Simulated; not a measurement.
How much do the gradients of RbTlP₂H₄O₈ depend on the method?

Cell: a Materials Project structure (computed, not necessarily an observed phase), taken as it stands.

Space group P2_1 (No. 4); a = 6.5687, b = 4.6068, c = 14.5031 Å, β = 91.82°.

```
site  Wyckoff  site symmetry       x       y       z
  Rb       2a              1  0.7387  0.0097  0.1218
  Tl       2a              1  0.2616  0.9972  0.3832
  H5       2a              1  0.7578  0.9847  0.4313
  H7       2a              1  0.2421  0.0130  0.0704
  H9       2a              1  0.0032  0.5004  0.2487
 H11       2a              1  0.4972  0.4983  0.2492
 P13       2a              1  0.7581  0.5224  0.3719
 P15       2a              1  0.2420  0.4769  0.1285
 O17       2a              1  0.6053  0.6556  0.2995
 O19       2a              1  0.3981  0.3454  0.2000
 O21       2a              1  0.9519  0.4081  0.3249
 O23       2a              1  0.0471  0.5867  0.1761
 O25       2a              1  0.8267  0.7807  0.4392
 O27       2a              1  0.1737  0.2184  0.0623
 O29       2a              1  0.6660  0.2809  0.4303
 O31       2a              1  0.3313  0.7216  0.0712
```

One atom of each set is listed.

First run. All values are calculated (DFT, PBE, plane waves and PAW, scalar-relativistic, 420 eV cutoff, Γ-centred 4×5×2 k-points, Fermi–Dirac smearing 0.02 eV), not measured.

```tsv
site	V_zz (10²¹ V/m²)	η
Rb	3.49	0.66
Tl	6.13	0.33
H5	1.73	0.10
H9	0.61	0.36
H11	0.54	0.37
P13	-2.17	0.98
P15	-2.38	0.52
O17	9.38	0.43
O19	9.72	0.48
O21	9.45	0.42
O23	9.94	0.48
O25	11.24	0.62
O27	11.40	0.63
O29	8.45	0.05
```

Second run. The same atoms and settings, except that the functional is r2SCAN and the cutoff is 500 eV.

Q: Given the first result, estimate the second.

A: 

```json
{"site": "Rb", "V_zz": "3.65", "η": "0.66", "change of V_zz": "+0.16"}
{"site": "Tl", "V_zz": "5.84", "η": "0.32", "change of V_zz": "-0.29"}
{"site": "H5", "V_zz": "1.62", "η": "0.11", "change of V_zz": "-0.11"}
{"site": "H9", "V_zz": "0.47", "η": "0.48", "change of V_zz": "-0.14"}
{"site": "H11", "V_zz": "0.40", "η": "0.50", "change of V_zz": "-0.14"}
{"site": "P13", "V_zz": "2.28", "η": "0.99", "change of V_zz": "–"}
{"site": "P15", "V_zz": "-2.50", "η": "0.54", "change of V_zz": "-0.12"}
{"site": "O17", "V_zz": "9.57", "η": "0.44", "change of V_zz": "+0.19"}
{"site": "O19", "V_zz": "9.89", "η": "0.49", "change of V_zz": "+0.17"}
{"site": "O21", "V_zz": "9.62", "η": "0.41", "change of V_zz": "+0.17"}
{"site": "O23", "V_zz": "10.11", "η": "0.47", "change of V_zz": "+0.17"}
{"site": "O25", "V_zz": "11.45", "η": "0.63", "change of V_zz": "+0.21"}
{"site": "O27", "V_zz": "11.60", "η": "0.64", "change of V_zz": "+0.20"}
{"site": "O29", "V_zz": "8.62", "η": "0.06", "change of V_zz": "+0.17"}
```

The largest change of V_zz along a kept axis is on Tl, from 6.13 to 5.84. In per cent, |V_zz| changes by +5 on Rb, -5 on Tl, -25 to -6 on H, +5 on P, +2 on O (all sites that start above 0.5, bar those whose gradient vanishes or changes sign or whose main axis turns by over 40°). On P13 the largest principal value lies along another axis in the second run, so the two V_zz can't be compared directly. The table leaves out 2 of the 16 sites, with |V_zz| up to 8.91; their tensors move by 0.17 at most along any direction. The statements above cover all sites.

Spin–orbit coupling is left out, which by the program's warning shifts gradients at and beside Tl by some per cent, and by up to a factor of two.
For the second run: The largest force is 0.7 eV/Å, so the atoms aren't at the calculated equilibrium and relaxing them would move these values.

Of two timed runs behind this (inputs of 32 atoms), the shorter took 66 s of wall time and the longer 2 min, on one thread of Intel Xeon 6975P-C (Granite Rapids). Launch command: `dft run input.yaml --threads 1 --pin off --max-ram 2560MiB --backend cpu --events-out ev --progress --plain --runs-dir out`. The hosts were shared with other jobs. The program was a development build.
